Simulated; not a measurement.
An input:

```yaml
crystal:
  lattice:
    - [-1.9624552314, 1.9624552314, 1.6189630673]
    - [1.9624552314, -1.9624552314, 1.6189630673]
    - [1.9624552314, 1.9624552314, -1.6189630673]
  atoms:
    - { symbol: Pa, position: [0.0, 0.0, 0.0] }
hamiltonian:
  xc: pbe
  pseudopotentials:
    kind: paw
    paw:
      Pa: "pseudopotentials/Pa.paw"
basis:
  ecutwfc: 420
  fft_grid_basis: typed
kpoints:
  mp_grid: { grid: [13, 13, 11], shift: [0, 0, 0] }
magnetization:
  spin_polarized: false
scf:
  occupations: { method: fermi_dirac, width: 0.1 }
relax:
  max_steps: 60
  f_tol: 0.01
  cell: { fix: [volume] }
```

Terminal output

```
Warning: crystal.symmetry: narrowed to the stabiliser of the k-point mesh — unitary ops 16 → 4; excluded 12 operations that carry a point of the 13×13×11 mesh (shift [0, 0, 0]) off the mesh (the run samples exactly the mesh kpoints.mp_grid names, as under crystal.symmetry.detect: false, and its converged state has the mesh's symmetry, not the crystal's; ε∞, the Born charges and the force constants of a linear response (`dielectric:` by the response, `phonons.method: dfpt`) are averaged over those of the crystal's operations that the state keeps within a tolerance, where `mesh_tensors`, `unaveraged_element` or `gamma_mean_max_change_ev_ang2` stands beside them; a row that `dielectric.field_direction` solves alone is averaged likewise, with nothing beside; a Γ-centred mesh of equal divisions is mapped onto itself by every operation and keeps the whole group, as does a half-shifted one under kpoints.further_shifts: images)
band count auto-derived: 16 (N_el = 13.0; filled up to band 7; 11 by the electrons, moments and atoms)
Engine: dft, x86_64-unknown-linux-gnu
Pseudopotentials: kind: paw
Pseudopotential: Pa, paw, valence charge 13, recommended cutoff 420 eV (normal) 
Functional definition: PBE
  parameter kappa = 0.804
  parameter beta = 0.06672455060314922
  exchange = pbe_x(kappa = kappa, mu = beta*pi^2/3)
  correlation = pbe_c(beta = beta)
Crystal: 1 atoms, lattice volume = 24.940 Å³
Basis set: ecut = 420 eV, 513 PW (Γ), exchange–correlation on 48×48×48 points (8 copies of the dense FFT grid, shifted against one another)
Bands: 16, of which v1, the nominal top of the filled ones, is band 7 counted from 1 (6 counted from 0)
Symmetry: 4 space group operations
k-points: 504 of 1859
Non-local potential: Pa, projectors of the file, l = 0: 3, l = 1: 2, l = 2: 2, l = 3: 3
PAW form: soft (Blöchl's): semilocal exchange-correlation on the pseudo side does not see the compensation charge
PAW one-centre angular grid: Pa, 590 points (default); XC on 64 Gauss nodes
Initial density: superposition of atomic densities (neutral atoms: chi_scale 0, normalization atom), corrected by the library's trained network
Initial wavefunctions: pseudopotential atomic-orbital guess
Functional: x = pbe(κ = 0.804, μ = 0.2195149727645171), c = pbe(β = 0.06672455060314922)
SCF iter   1: F=—  HF=-13647.841820 eV  |F-HF|=—  |Δ(HF+E_count)|=         —  Δρ=1.05e-2  dr2=7.35e-3  ethr=1.77e-3  ⟨swp⟩=5.8  Hψ=46436  notcnv=0
SCF iter   2: F=—  HF=-13647.846017 eV  |F-HF|=—  |Δ(HF+E_count)|=   4.20e-3  Δρ=6.15e-3  dr2=2.69e-3  ethr=5.65e-5  ⟨swp⟩=1.0  Hψ=12142  notcnv=0
SCF iter   3: F=—  HF=-13647.848077 eV  |F-HF|=—  |Δ(HF+E_count)|=   2.06e-3  Δρ=4.28e-4  dr2=3.37e-5  ethr=2.07e-5  ⟨swp⟩=1.9  Hψ=10344  notcnv=0
SCF iter   4: F=—  HF=-13647.848077 eV  |F-HF|=—  |Δ(HF+E_count)|=   1.19e-7  Δρ=1.37e-4  dr2=3.56e-6  ethr=2.59e-7  ⟨swp⟩=2.6  Hψ=11322  notcnv=0
iter 5 did not close the SCF: its close was put off for the readings that it lacked (scf_convergence_deferred on its scf_iter line)
SCF iter   5: F=-13647.848076 eV  HF=-13647.848076 eV  |F-HF|=2.40e-9  |Δ(HF+E_count)|=   7.38e-7  Δρ=2.55e-5  dr2=8.34e-8  ethr=2.74e-8  ⟨swp⟩=1.5  Hψ=8965  notcnv=0
SCF iter   6: F=-13647.848076 eV  HF=-13647.848076 eV  |F-HF|=4.66e-10  |Δ(HF+E_count)|=   2.60e-8  Δρ=4.35e-6  dr2=2.66e-9  ethr=6.42e-10  ⟨swp⟩=2.8  Hψ=24755  notcnv=0
SCF 1 converged in 6 iterations: F = -13647.848076 eV  dr2 = 2.66e-9
...
SCF iter   3: F=—  HF=-13647.849881 eV  |F-HF|=—  |Δ(HF+E_count)|=   5.67e-9  Δρ=8.86e-7  dr2=4.46e-11  ethr=5.69e-12  ⟨swp⟩=2.0  Hψ=10908  notcnv=0
iter 4 did not close the SCF: its close was put off for the readings that it lacked (scf_convergence_deferred on its scf_iter line)
SCF iter   4: F=-13647.849881 eV  HF=-13647.849881 eV  |F-HF|=7.28e-12  |Δ(HF+E_count)|=  1.22e-10  Δρ=8.29e-8  dr2=6.62e-13  ethr=1.00e-12  ⟨swp⟩=2.0  Hψ=11176  notcnv=0
iter 5 did not close the SCF: its close was put off for the readings that it lacked (scf_convergence_deferred on its scf_iter line)
SCF iter   5: F=-13647.849881 eV  HF=-13647.849881 eV  |F-HF|=3.64e-12  |Δ(HF+E_count)|=    0.00e0  Δρ=1.07e-8  dr2=1.41e-14  ethr=1.00e-12  ⟨swp⟩=1.0  Hψ=8064  notcnv=0
iter 6 did not close the SCF: its close was put off for the readings that it lacked (scf_convergence_deferred on its scf_iter line)
SCF iter   6: F=-13647.849881 eV  HF=-13647.849881 eV  |F-HF|=1.82e-12  |Δ(HF+E_count)|=  5.46e-12  Δρ=3.08e-9  dr2=2.15e-15  ethr=1.00e-12  ⟨swp⟩=1.0  Hψ=8064  notcnv=0
iter 7 did not close the SCF: its close was put off for the readings that it lacked (scf_convergence_deferred on its scf_iter line)
SCF iter   7: F=-13647.849881 eV  HF=-13647.849881 eV  |F-HF|=1.82e-12  |Δ(HF+E_count)|=  1.82e-12  Δρ=7.73e-10  dr2=4.56e-17  ethr=1.00e-12  ⟨swp⟩=1.0  Hψ=8064  notcnv=0
SCF iter   8: F=-13647.849881 eV  HF=-13647.849881 eV  |F-HF|=1.82e-12  |Δ(HF+E_count)|=  3.64e-12  Δρ=7.41e-11  dr2=9.49e-19  ethr=1.00e-12  ⟨swp⟩=2.0  Hψ=19553  notcnv=0
SCF 4 converged in 8 iterations: F = -13647.849881 eV  dr2 = 9.49e-19
relax step   4: F+E_penalty+E_count = -13647.84988051 eV  Δ(F+E_penalty+E_count) = +1.114e-5 eV  max|allowed force component| = 0.000e0 eV/Å  Δτ_max = 0.0000 Å  P = -0.536 GPa  Ω = 24.940 Å³  fix = [volume]  reactions: volume -0.536 GPa  stress off target by 4.31e-2 GPa on what of the cell is left free  SCF on the basis re-selected at this cell (its energy is not comparable with the rows above)  (8 SCF iters)
basis re-selected at this cell: Δ(F+E_penalty+E_count) = +1.114e-5 eV, ΔP = -0.000 GPa vs the last step (what re-selecting the basis moved, of the pressure what is left beyond the Pulay correction that the steps carried, after the strain that the cell walked since its last selection, with what the two solves' SCF thresholds leave and, on support functions, any second-order correction that the steps lacked; it is no measure of the basis error at this ecutwfc). This SCF's stress stands 4.31e-2 GPa from its target on what of the cell is left free (relax.cell.stress_tol is 5.00e-2 GPa) and its largest allowed force component is 0.00e0 eV/Å (relax.f_tol is 1.00e-2 eV/Å): within both
SCF converged after 8 iterations
Free energy (F): -13647.849881 eV
Harris-Foulkes:  -13647.849881 eV  (|F-HF|=1.82e-12)
Internal energy: -13647.769140 eV  (E = F + TS)
E sigma→0 (E₀):  -13647.809510 eV
Entropy (-TS):   -0.080740 eV (-80.740 meV/atom)
Fermi energy:    20.068157 eV
--- Per-component energies (eV) ---
  E_band       = 62.466928
  E_kinetic    = 251.637526
  E_local      = -285.729297  (includes V_loc(G=0)·N_el)
  E_nonlocal   = 190.261283
  E_hartree    = 93.642718
  E_xc         = -236.439695
  E_vxc        = -180.319771  (∫ρ·V_xc dr)
  E_paw        = -12460.372666  (= ΣΔE_a)
  E_vpaw       = -100.668252  (= ΣTr[D̂ρ^β])
  E_aug_tail   = 0.000003  (compensation charges beyond the density's cutoff)
  E_ewald      = -1200.769012
  E_smearing   = -0.080740  (= −TS)
  E_closure    = 0.000000  (closes the sum)
  Σ components = -13647.849881   (vs F -13647.849881, Δ=0.00e0)
--- Forces (eV/Å), atoms counted from 1 ---
  atom   1  Pa     0.00000000     0.00000000    -0.00000000
  max |Σ_I F_I| component: 6.16e-33 eV/Å
--- Stress (GPa, compression-positive) ---
       -0.532491      -0.038188       0.012539
       -0.038188      -0.532491       0.012539
        0.012539       0.012539      -0.544449
  P = ⅓ Tr σ = -0.5365 GPa (-5.365 kbar)
--- Relaxed structure (3 steps of the walk, 3 accepted, 1 SCFs on fresh bases) ---
  F+E_penalty+E_count = -13647.84988051 eV   max|allowed force component| = 0.000e0 eV/Å   (the final SCF, on the basis selected at the relaxed cell)
  cell:  # Å, volume = 24.9400 Å³
    - [-1.9707827190169347, 1.9747140248695545, 1.604349094843787]
    - [1.9747140248695545, -1.9707827190169347, 1.604349094843787]
    - [1.9680386635022642, 1.9680386635022642, -1.5995836916715123]
  atoms:
    - { symbol: Pa, position: [0.0, 0.0, 0.0] }
```

The PBE relaxation behind this took 6.6 s of wall time on 4 threads (processor not recorded). The program was a development build.
